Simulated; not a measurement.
MnIr:

```
CELL_PARAMETERS angstrom
2.72590 0.00000 0.00000
0.00000 2.72590 0.00000
0.00000 0.00000 3.64300
ATOMIC_POSITIONS crystal
Ir 0.00000 0.00000 0.00000
Mn 0.50000 0.50000 0.50000
```

Base run:

| Item | Value |
| --- | --- |
| Program | unnamed code |
| Functional | PBEsol |
| Potentials or basis | all-electron LAPW, scalar-relativistic |
| Cutoff | 280 eV (chosen from the basis error) |
| Basis error allowed | 0.001 eV/atom |
| k mesh | 10 × 10 × 7 |
| Occupations | fermi-dirac, width 0.05 eV |
| Spin | collinear spin, ferromagnetic start |
| Starting moments | [0.6, 4.0] μB |
| Hubbard terms | Ir d U = 4 eV, Mn d U = 4 eV |

Its results: band gap on the k mesh none (metal or under the smearing width); pressure 22.8 GPa; net moment 4.25 μB per cell; site moments Ir -0.10; Mn +4.26 μB.

After a change of settings the same cell gave: band gap on the k mesh none (metal or under the smearing width); pressure 34.4 GPa; net moment 4.81 μB per cell; site moments Ir +0.10; Mn +4.57 μB. Which change was it?
A. hubbard terms from Ir d U = 4 eV, Mn d U = 4 eV to Ir d U = 8 eV, Mn d U = 8 eV
B. hubbard terms from Ir d U = 4 eV, Mn d U = 4 eV to Ir d U = 6 eV, Mn d U = 6 eV
C. hubbard terms from Ir d U = 4 eV, Mn d U = 4 eV to none

A.

Caveats: the magnetic state may not be the lowest; U is the effective U less J, on atomic orbitals that reach past the spheres; the U is typed as a test and isn't derived for this compound; the pressure on the cell as given is tens of GPa (some runs).

Timing: 5 timed runs behind this (inputs of 2 atoms) took 44 s to 6.9 min of wall time each (median 66 s), on 2 threads of Arm Neoverse V2. Launch command: `dft run input.yaml --threads 2 --pin off --max-ram 6144MiB --backend cpu --events-out ev --progress --plain --runs-dir out`. The hosts were shared, and the program was a development build.
